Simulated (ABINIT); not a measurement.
AlAs:

```
As Al
1.0
     0.00000    2.83040    2.83040
     2.83040    0.00000    2.83040
     2.83040    2.83040    0.00000
As Al
1 1
Direct
  0.75000 0.75000 0.75000
  0.00000 0.00000 0.00000
```

Base run:

| Property | Result |
| --- | --- |
| Program | ABINIT 10.8.3 (patched build) |
| Functional | HSE06 |
| Potentials or basis | SG15 NC PBE v1.2 |
| Cutoff | 816 eV |
| k mesh | 6 × 6 × 6 |
| Occupations | fermi-dirac, width 0.05 eV |
| Spin | no spin polarisation |

Its results: band gap on the k mesh 2.89 eV, indirect (least direct gap 3.84 eV).

Task: After a change of settings the same cell gave: band gap on the k mesh 2.16 eV, indirect (least direct gap 2.93 eV). Which change was it?
A. share of exact exchange from 0.5 to 0.15
B. share of exact exchange from 0.5 to 0.35
C. share of exact exchange from 0.5 to 0.05
D. share of exact exchange from 0.5 to 0.25

Result: D.

Caveats: exact exchange is summed on a coarse mesh, which widens gaps by tenths of an eV; Libxc's HSE differs a little from that of other programs.

Run times: 5 timed runs behind this (HSE06 single point; inputs of 2 atoms) needed 5.7 to 11 min of wall time each (median 8.8 min), on 4 MPI ranks of Arm Neoverse V1. Launch command: `mpirun --bind-to none -np 4 abinit run.abi > log 2>&1`. The hosts were shared, so the times are rough.
